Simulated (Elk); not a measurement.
# Moving the functional in KCl

```
CELL_PARAMETERS angstrom
0.00000 3.14647 3.14647
3.14647 0.00000 3.14647
3.14647 3.14647 0.00000
ATOMIC_POSITIONS crystal
K 0.00000 0.00000 0.00000
Cl 0.50000 0.50000 0.50000
```

Kept alike: task band structure; k mesh 7 × 7 × 7; occupations fermi-dirac, width 0.05 eV; no spin polarisation. Program: Elk, all-electron APW+lo. The mesh is that of the run's cell of 2 atoms. No spin-orbit coupling.

| run | band gap (eV) |
| --- | --- |
| A | 8.318 |
| B | 5.047 |
| C | 4.750 |
| D | 5.215 |

Gaps are the smaller of the mesh's and the band path's.

Problem. The runs differ in the functional alone: LDA; PBE; PBEsol; TB-mBJ. Which run is which?

Solution. Run A is TB-mBJ; run B is PBEsol; run C is LDA; run D is PBE. The band gap runs from 4.750 (LDA) to 8.318 eV (TB-mBJ). From PBE: LDA -0.465; PBEsol -0.168; TB-mBJ +3.103. Measured: 8.68 eV (a printed reference work); nearest TB-mBJ, 0.362 eV off. Semilocal gaps fall short of quasiparticle gaps.

Wall time of the runs with 2 atoms in the input: LDA band structure, 10 s; PBEsol band structure, 10 s; PBE band structure, 10 s; TB-mBJ band structure, 34 s. They ran on 2 threads of Arm Neoverse V2. The times give a sense of scale, and aren't a controlled comparison. The hosts were shared, so the times are rough.
